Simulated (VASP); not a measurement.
Input of a VASP 6.6.1 run:

run.py

```python
from ase.calculators.vasp import Vasp
from ase.io import read

atoms = read('POSCAR')
calc = Vasp(
    directory='calc',
    xc='pbe',
    pp='PBE',
    setups='minimal',
    pp_version='54',
    prec='Accurate',
    encut=580,
    ediff=1e-06,
    ismear=-1,
    sigma=0.1,
    lreal=False,
    lasph=True,
    nelm=80,
    algo='Fast',
    isif=3,
    lwave=False,
    lcharg=False,
    ivdw=21,
    ibrion=2,
    nsw=40,
    ediffg=-0.01,
    kpts=[6, 6, 6],
    gamma=True,
)
atoms.calc = calc

print('energy (eV):', atoms.get_potential_energy())
print('free energy (eV):', atoms.get_potential_energy(force_consistent=True))
print('forces (eV/A):')
print(atoms.get_forces())
print('stress (eV/A^3, Voigt):', atoms.get_stress())
print('Fermi level (eV):', calc.get_fermi_level())
print('cell (A, degrees):', atoms.cell.cellpar())
print('volume (A^3):', atoms.get_volume())
print('scaled positions:')
print(atoms.get_scaled_positions())
```

File POSCAR:

```
ZnSnSb2
1.0
   -3.0696640115      3.0696640115      6.1692052325
    3.0696640115     -3.0696640115      6.1692052325
    3.0696640115      3.0696640115     -6.1692052325
Sb Sn Zn
4 2 2
Direct
    0.0991802500      0.1250000000      0.4741802500
    0.8750000000      0.3491802500      0.9741802500
    0.3750000000      0.9008197500      0.0258197500
    0.6508197500      0.6250000000      0.5258197500
    0.2500000000      0.7500000000      0.5000000000
    0.5000000000      0.5000000000      0.0000000000
    0.7500000000      0.2500000000      0.5000000000
    0.0000000000      0.0000000000      0.0000000000
```

Potentials or basis: VASP PAW PBE potentials, release 54 (Sb, Sn, Zn).

The run is started by

```sh
$ python run.py
```

Problem. Predict the Hirshfeld charges.

Solution. Sb -0.08; Sn +0.07; Zn +0.08 e.

Problem. Predict the band gap on the k mesh.

Solution. None (metal or under the smearing width).

Final structure:
```
Sb Sn Zn
1.0
    -3.15982    3.15982    6.36790
     3.15982   -3.15982    6.36790
     3.15982    3.15982   -6.36790
Sb Sn Zn
4 2 2
Direct
  0.09682 0.12500 0.47182
  0.87500 0.34682 0.97182
  0.37500 0.90318 0.02818
  0.65318 0.62500 0.52818
  0.25000 0.75000 0.50000
  0.50000 0.50000 0.00000
  0.75000 0.25000 0.50000
  0.00000 0.00000 0.00000
```

 Spin-orbit coupling is left out, which matters for the levels of Sb.

The VASP run behind this (8 atoms in its input) needed 37 min of wall time on one MPI rank of AMD EPYC 9R45 (Zen 5). The host was shared with other jobs, which can slow a run.
